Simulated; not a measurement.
Start of a relaxation, (100) slab as cut from the bulk (Li3Pb, Fm-3m (No. 225)):

```
CELL_PARAMETERS angstrom
4.73879 0.00000 0.00000
0.00000 4.73879 0.00000
0.00000 0.00000 23.37707
ATOMIC_POSITIONS crystal
Li 0.50000 0.00000 0.32083
Li 0.00000 0.50000 0.32083
Li 0.00000 0.00000 0.39250
Pb 0.50000 0.50000 0.39250
Li 0.00000 0.50000 0.46417
Li 0.50000 0.00000 0.46417
Li 0.50000 0.50000 0.53583
Pb 0.00000 0.00000 0.53583
Li 0.50000 0.00000 0.60750
Li 0.00000 0.50000 0.60750
Li 0.00000 0.00000 0.67917
Pb 0.50000 0.50000 0.67917
```

Method: DFT PBE, scalar-relativistic, plane waves, PAW. Cutoff 420 eV; k points 7×7×1 on the computed 12-atom cell (Γ-centred); Gaussian smearing, width 0.10 eV; no spin polarisation. The cell repeats along c with a dipole correction in the vacuum.

All atoms are free. The cell is fixed. Force threshold 0.02 eV/Å.

Task: Where does it end?

Result: The energy falls by 0.076 eV in 5 steps, to:

```xyz
12
Lattice="4.7388 0.0000 0.0000 0.0000 4.7388 0.0000 0.0000 0.0000 23.3771" Properties=species:S:1:pos:R:3 pbc="T T T"
Li    2.3694    0.0000    7.5312
Li    0.0000    2.3694    7.5312
Li    0.0000    0.0000    9.3316
Pb    2.3694    2.3694    9.0410
Li    0.0000    2.3694   10.8128
Li    2.3694    0.0000   10.8128
Li    2.3694    2.3694   12.5051
Pb    0.0000    0.0000   12.5534
Li    2.3694    0.0000   14.1489
Li    0.0000    2.3694   14.1489
Li    0.0000    0.0000   15.9846
Pb    2.3694    2.3694   15.8609
```

Spin-orbit coupling is left out, which matters for the bands of heavy elements.

Wall time of the runs: PBE cell relaxation (4 atoms), 6.7 s; PBE relaxation (12 atoms), 53 s. They ran on 2 threads of Arm Neoverse V2. Launch command: `dft run input.yaml --threads 2 --pin off --max-ram 4096MiB --backend cpu --events-out ev --progress --plain --runs-dir out`. This isn't a like-for-like benchmark. The hosts were shared, and the program was a development build.
